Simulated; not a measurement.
# NbPd3 (I4/mmm): further runs, part 2 of 2

Earlier steps stand in the parts before.

## 10. Band structure, PBEsol, spin-orbit coupling, no magnetisation

Contents of input.yaml:

```yaml
crystal:
  lattice:
    - [-1.935, 1.935, 3.98]
    - [1.935, -1.935, 3.98]
    - [1.935, 1.935, -3.98]
  atoms:
    - { symbol: Pd, position: [0.5, 0.5, 0.0] }
    - { symbol: Pd, position: [0.25, 0.75, 0.5] }
    - { symbol: Pd, position: [0.75, 0.25, 0.5] }
    - { symbol: Nb, position: [0.0, 0.0, 0.0] }
hamiltonian:
  xc: pbesol
  pseudopotentials: { kind: paw_fr }
magnetization:
  noncollinear: true
  spin_orbit: true
kpoints:
  mp_grid: { grid: [10, 10, 10] }
  band_path:
    path:
      - [[0.0, 0.0, 0.0], [0.5, -0.5, 0.0], [0.5, -0.5, 0.118185936], [0.309092968, -0.309092968, 0.309092968], [0.0, 0.0, 0.0], [0.5, 0.5, -0.5], [0.690907032, 0.309092968, -0.309092968], [0.5, 0.0, 0.0], [0.75, -0.25, -0.25], [0.881814064, 0.118185936, -0.5], [0.5, 0.5, -0.5]]
      - [[0.5, -0.5, 0.0], [0.75, -0.25, -0.25]]
    npoints: 14
scf:
  occupations: { method: fermi_dirac, width: 0.05 }
  n_extra_bands: 10
output:
  forces: true
  stress: true
  eigenvalues: true
  fatbands: false
```

Potentials or basis: built-in PAW.

On the command line:

```console
$ dft run input.yaml --threads 2 --pin off --max-ram 5632MiB --backend cpu --events-out ev --progress --plain --runs-dir out
```

Standard output:

```text
Warning: RAYON_NUM_THREADS=2 ignored (pool sized by the plan → 2); use --threads N
scf.n_extra_bands = 10 over 67 filled bands (N_el = 67.0): the run solves 77 bands
Engine: dft, aarch64-unknown-linux-gnu
Pseudopotentials: kind: paw_fr
Pseudopotential: Pd, paw_fr, valence charge 18, recommended cutoff 420 eV (normal), Pd.paw#standard-fr
Pseudopotential: Nb, paw_fr, valence charge 13, recommended cutoff 420 eV (normal), Nb.paw#standard-fr
Functional definition: PBEsol
  exchange = pbesol_x
  correlation = pbesol_c
non-collinear run that drives no moment, with spin-orbit: no starting moment large enough to seed its density (crystal.atoms[].spin), no starting occupations that ask for one, no magnetisation constraint and no magnetic field, so the semilocal B_xc is pinned to zero
Crystal: 4 atoms, lattice volume = 59.608 Å³
[... 55 lines left out ...]
  E_ewald      = -9562.431029
  E_core_change = 1.102821  (= ΣΔE_core)
  E_smearing   = -0.014479  (= −TS)
  E_closure    = -0.000000  (closes the sum)
  Σ components = -25224.350477   (vs F -25224.350477, Δ=0.00e0)
--- Forces (eV/Å), atoms counted from 1 ---
  atom   1  Pd     0.00000000     0.00000000     0.00000000
  atom   2  Pd    -0.00000000     0.00000000     0.00000000
  atom   3  Pd     0.00000000    -0.00000000     0.00000000
  atom   4  Nb    -0.00000000    -0.00000000    -0.00000000
  max |Σ_I F_I| component: 6.94e-18 eV/Å
--- Stress (GPa, compression-positive) ---
        1.149821       0.000000       0.000000
        0.000000       1.149821       0.000000
        0.000000      -0.000000       0.825421
  P = ⅓ Tr σ = 1.0417 GPa (10.417 kbar)
--- Band table (eV; the first three rows and the last of 102) ---
  k-point 0: bands = ["-63.9297", "-63.9297", "-63.8801", "-63.8801", "-63.8651", "-63.8651", "-34.7350", "-34.7350", "-32.8170", "-32.8170", "-32.7985", "-32.7985", "-32.6704", "-32.6704", "-28.3588", "-28.3588", "-28.3475", "-28.3475", "-28.3461", "-28.3461", "-28.3161", "-28.3161", "-28.1165", "-28.1165", "-28.0991", "-28.0991", "-12.2572", "-12.2572", "-10.1356", "-10.1356", "-10.1283", "-10.1283", "13.0208", "13.0208", "14.6868", "14.6868", "15.0385", "15.0385", "15.7598", "15.7598", "15.7644", "15.7644", "16.6811", "16.6811", "16.8039", "16.8039", "16.9074", "16.9074", "17.0122", "17.0122", "17.3594", "17.3594", "17.9656", "17.9656", "18.0973", "18.0973", "18.5757", "18.5757", "18.7907", "18.7907", "19.3988", "19.3988", "20.5228", "20.5228", "21.5189", "21.5189", "21.9824", "21.9824", "22.1754", "22.1754", "22.3204", "22.3204", "23.3437", "23.3437", "23.8772", "23.8772", "29.1423"]
  k-point 1: bands = ["-63.9273", "-63.9273", "-63.8820", "-63.8820", "-63.8656", "-63.8656", "-34.7356", "-34.7356", "-32.8125", "-32.8125", "-32.7974", "-32.7974", "-32.6758", "-32.6758", "-28.3612", "-28.3612", "-28.3540", "-28.3540", "-28.3361", "-28.3361", "-28.3022", "-28.3022", "-28.1285", "-28.1285", "-28.1027", "-28.1027", "-12.2604", "-12.2604", "-10.1427", "-10.1427", "-10.1303", "-10.1303", "13.2824", "13.2824", "14.8497", "14.8497", "15.2111", "15.2111", "15.9014", "15.9014", "15.9202", "15.9202", "16.5560", "16.5560", "16.7696", "16.7696", "16.9090", "16.9090", "17.0235", "17.0235", "17.4567", "17.4567", "17.9132", "17.9132", "18.0412", "18.0412", "18.6204", "18.6204", "18.7967", "18.7967", "19.2811", "19.2811", "20.2807", "20.2807", "21.0595", "21.0595", "21.5447", "21.5447", "21.7518", "21.7518", "22.2206", "22.2206", "23.2839", "23.2839", "24.7638", "24.7638", "28.7473"]
  k-point 2: bands = ["-63.9207", "-63.9207", "-63.8869", "-63.8869", "-63.8672", "-63.8672", "-34.7366", "-34.7366", "-32.8009", "-32.8009", "-32.7940", "-32.7940", "-32.6911", "-32.6911", "-28.3786", "-28.3786", "-28.3471", "-28.3471", "-28.3217", "-28.3217", "-28.2702", "-28.2702", "-28.1585", "-28.1585", "-28.1105", "-28.1105", "-12.2672", "-12.2672", "-10.1586", "-10.1586", "-10.1344", "-10.1344", "14.0011", "14.0011", "15.1977", "15.1977", "15.7641", "15.7641", "16.1030", "16.1030", "16.2354", "16.2354", "16.3001", "16.3001", "16.3544", "16.3544", "16.9963", "16.9963", "17.3585", "17.3585", "17.6651", "17.6651", "17.9866", "17.9866", "18.0781", "18.0781", "18.3283", "18.3283", "18.7434", "18.7434", "18.9927", "18.9927", "19.9066", "19.9066", "20.0003", "20.0003", "21.1986", "21.1986", "21.3951", "21.3951", "22.1047", "22.1047", "22.5003", "22.5003", "26.3687", "26.3687", "27.3379"]
  k-point 101: bands = ["-63.9198", "-63.9198", "-63.8802", "-63.8802", "-63.8750", "-63.8750", "-34.7414", "-34.7414", "-32.8172", "-32.8172", "-32.7525", "-32.7525", "-32.7124", "-32.7124", "-28.3728", "-28.3728", "-28.3699", "-28.3699", "-28.2742", "-28.2742", "-28.2678", "-28.2678", "-28.1650", "-28.1650", "-28.1287", "-28.1287", "-12.2586", "-12.2586", "-10.1401", "-10.1401", "-10.1318", "-10.1318", "14.5439", "14.5439", "14.7687", "14.7687", "15.0420", "15.0420", "15.0779", "15.0779", "15.1748", "15.1748", "15.2464", "15.2464", "15.9193", "15.9193", "16.2510", "16.2510", "17.9500", "17.9500", "18.5174", "18.5174", "18.6111", "18.6111", "18.7437", "18.7437", "19.3747", "19.3747", "19.4469", "19.4469", "19.5342", "19.5342", "19.7907", "19.7907", "20.5150", "20.5150", "22.4785", "22.4785", "22.8060", "22.8060", "23.0183", "23.0183", "23.0238", "23.0238", "23.7608", "23.7608", "23.8525"]
```

Run time: 2.5 min. Hardware: 2 threads of Arm Neoverse V1, shared host; peak memory 1.1 GiB.

What came out:

| Quantity | Value |
| --- | --- |
| Free energy | -25224.3505 eV |
| Pressure | 1.0 GPa |
| Band gap on the k mesh | none (metal or under the smearing width) |

Stress tensor (GPa, compression positive):
```
1.15 0.00 0.00
0.00 1.15 0.00
0.00 0.00 0.83
```

Levels at the corners of the path, in eV from the Fermi level:
```csv
point,band 62,band 63,band 64,band 65,band 66,band 67,band 68,band 69,band 70,band 71
Γ,-1.49,-0.36,-0.36,0.63,0.63,1.10,1.10,1.29,1.29,1.43
X,-1.79,-1.12,-1.12,0.37,0.37,0.57,0.57,0.85,0.85,1.26
Y,-1.67,-1.58,-1.58,-0.57,-0.57,-0.45,-0.45,1.30,1.30,1.33
S,-1.61,-1.58,-1.58,-1.11,-1.11,-0.61,-0.61,0.24,0.24,1.26
Γ,-1.49,-0.36,-0.36,0.63,0.63,1.10,1.10,1.29,1.29,1.43
Z,-1.35,-1.10,-1.10,-0.37,-0.37,1.59,1.59,1.92,1.92,2.13
S1,-1.61,-1.58,-1.58,-1.11,-1.11,-0.61,-0.61,0.24,0.24,1.26
N,-2.19,-1.21,-1.21,-1.13,-1.13,-0.50,-0.50,-0.12,-0.12,0.99
P,-1.85,-1.52,-1.52,-1.42,-1.42,0.83,0.83,0.85,0.85,1.50
Y1,-1.67,-1.58,-1.58,-0.57,-0.57,-0.45,-0.45,1.30,1.30,1.33
Z,-1.35,-1.10,-1.10,-0.37,-0.37,1.59,1.59,1.92,1.92,2.13
X,-1.79,-1.12,-1.12,0.37,0.37,0.57,0.57,0.85,0.85,1.26
P,-1.85,-1.52,-1.52,-1.42,-1.42,0.83,0.83,0.85,0.85,1.50
```

Caveat: the PAW data sets come from PBE, with cores solved anew for the run's functional, which leaves a small shift of forces and pressure.
